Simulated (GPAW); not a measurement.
Runs of GPAW 26.7.0 on WC (Qusongite). Symmetry: P-6m2, No. 187, hexagonal system. The conventional cell has a = 2.907 Å, b = 2.907 Å, c = 2.837 Å, α = 90.00°, β = 90.00°, γ = 120.00°. W (site symmetry -6m2) has 6 C at 2.20 Å as nearest neighbours. Around C (site symmetry -6m2) lie 6 W at 2.20 Å. 

| task | level | potentials or basis | cell | k mesh | smearing | optimizer | fmax | max steps | band path | band points | gap on the mesh (eV) | pressure (GPa) | relaxed volume (Å³/atom) |
| --- | --- | --- | --- | --- | --- | --- | --- | --- | --- | --- | --- | --- | --- |
| single point | PBE | GPAW PAW data sets (gpaw-data 1.2.1), pw | as given | 10 × 10 × 9 | gaussian 0.028 eV | - | - | - | - | - | none | 5.4 | - |
| relaxation of cell and atoms | RPBE | the program's PAW data sets (release 1.2.1) made for this functional, pw | relaxed | 10 × 10 × 9 | fermi-dirac 0.05 eV | BFGS | 0.02 eV/Å | 40 | - | - | none | -0.1 | 10.66 |
| band structure | PBE | GPAW PAW data sets (gpaw-data 1.2.1), pw | as given | 10 × 10 × 9 | fermi-dirac 0.05 eV | - | - | - | GMKGALHA,LM,KH | 100 | - | 5.4 | - |
| single point | PBE | GPAW PAW data sets (gpaw-data 1.2.1), pw | as given | 10 × 10 × 9 | gaussian 0.012 eV | - | - | - | - | - | none | 5.4 | - |
| relaxation of cell and atoms | WC | PAW data sets generated in the run's folder for this functional, pw | relaxed | 7 × 7 × 7 | fermi-dirac 0.05 eV | BFGS | 0.05 eV/Å | 60 | - | - | none | 0.0 | 10.32 |
| single point | PBE | GPAW PAW data sets (gpaw-data 1.2.1), pw | as given | 10 × 10 × 9 | gaussian 0.05 eV | - | - | - | - | - | none | 5.4 | - |
| band structure | LDA | JTH PAW 2.0, LDA, pw | as given | 7 × 7 × 7 | fermi-dirac 0.05 eV | - | - | - | GMKGALHA,LM,KH | 100 | - | (a) | - |

Alike in all rows: no spin polarisation; cutoff (eV) 800.

Q: Fill in the values left out.

A: (a) -9.6.

Caveats: the real-space grid changes only in steps as the cell moves (some runs); the program truncates these outside data sets (some runs).

A k mesh can miss the band edges, and the runs leave out spin-orbit coupling on W.

A gap of «none» marks a metal or a gap under the smearing width.

Not every run made on this cell is shown here.

Wall time of the runs with 2 atoms in the input: PBE single point (3 runs), 18 to 22 s each; LDA band structure, 28 s; PBE band structure, 32 s; WC cell relaxation, 56 s; RPBE cell relaxation, 79 s. They ran on one thread of various Arm Neoverse processors. The times give a sense of scale, and aren't a controlled comparison. The hosts were shared, so the times are rough.
